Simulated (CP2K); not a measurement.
Runs of CP2K 2026.2 on NbB2. The structure is hexagonal, space group P6/mmm (No. 191). The conventional cell has a = 3.086 Å, b = 3.086 Å, c = 3.306 Å, α = 90.00°, β = 90.00°, γ = 120.00°. Around Nb (site symmetry 6/mmm) lie 12 B at 2.43 Å. Around B (site symmetry -6m2) lie 3 B at 1.78 Å. 

```tsv
task	level	potentials or basis	ADDED_MOS	hirshfeld SHAPE_FUNCTION	VORONOI_RADII	CUTOFF of the grids	points a segment of the path (NPOINTS)	gap on the mesh (eV)	pressure (GPa)
atomic charges	PBEsol	GTH_POTENTIALS Nb GTH-PBE-q13, B GTH-PBE-q3; DZVP-MOLOPT-SR-GTH basis	[15]	GAUSSIAN	COVALENT	450 Ry	-	none	1.6
band structure	TPSS	POTENTIAL_UZH Nb GTH-PBE-q13, B GTH-PBE-q3; TZVP-MOLOPT-PBE-GTH basis	[15]	-	-	675 Ry	8	none	5.8
atomic charges	PBEsol	POTENTIAL_UZH Nb GTH-PBE-q13, B GTH-PBE-q3; TZVP-MOLOPT-PBE-GTH basis	[15]	GAUSSIAN	COVALENT	450 Ry	-	none	3.4
band structure	PBEsol	POTENTIAL_UZH Nb GTH-PBE-q13, B GTH-PBE-q3; TZVP-MOLOPT-PBE-GTH basis	[15]	-	-	675 Ry	8	none	3.4
atomic charges	PBEsol	GTH_POTENTIALS Nb GTH-PBE-q13, B GTH-PBE-q3; TZVP-MOLOPT-SR-GTH basis	[15]	GAUSSIAN	COVALENT	450 Ry	-	none	2.1
atomic charges	PBEsol	POTENTIAL_UZH Nb GTH-PBE-q13, B GTH-PBE-q3; DZVP-MOLOPT-PBE-GTH basis	[15]	GAUSSIAN	COVALENT	450 Ry	-	none	3.5
atomic charges	PBEsol	POTENTIAL_UZH Nb GTH-PBE-q13, B GTH-PBE-q3; ccGRB-D basis	[15]	GAUSSIAN	COVALENT	450 Ry	-	none	4.6
atomic charges	PBEsol	POTENTIAL_UZH Nb GTH-PBE-q13, B GTH-PBE-q3; TZV2P-MOLOPT-PBE-GTH basis	[15]	GAUSSIAN	COVALENT	450 Ry	-	none	(b)
atomic charges	PBEsol	GTH_POTENTIALS Nb GTH-PBE-q13, B GTH-PBE-q3; SZV-MOLOPT-SR-GTH basis	[8]	GAUSSIAN	COVALENT	450 Ry	-	none	(a)
band structure	LDA	POTENTIAL_UZH Nb GTH-PBE-q13, B GTH-PBE-q3; TZVP-MOLOPT-PBE-GTH basis	[15]	-	-	675 Ry	8	none	1.6
```

Alike in all rows: no spin polarisation; cell as given; k mesh 10 × 10 × 8; smearing fermi-dirac 0.05 eV.

Q: Estimate the missing entries.

A: (a) -0.2; (b) 3.3.

Caveats: the potentials were made for another functional, which shifts forces and pressure; the basis of atomic orbitals isn't converged, which shifts pressures, moduli and gaps; a minimal basis gives rough bond lengths, pressures and levels (some runs).

A k mesh can miss the band edges, and the runs leave out spin-orbit coupling on Nb.

A gap of «none» marks a metal or a gap under the smearing width.

Run times: 10 timed runs behind this (inputs of 3 atoms) took 27 s to 6.1 min of wall time each (median 1.9 min), on one thread of Arm Neoverse V1. Of these: LDA band structure, 1.9 min; PBEsol band structure, 2 min; TPSS band structure, 6.1 min. Launch command of the longest: `OMP_NUM_THREADS=1 cp2k.psmp -i nbb2_bands.inp -o nbb2_bands.out`. This isn't a like-for-like benchmark. The hosts were shared with other jobs.
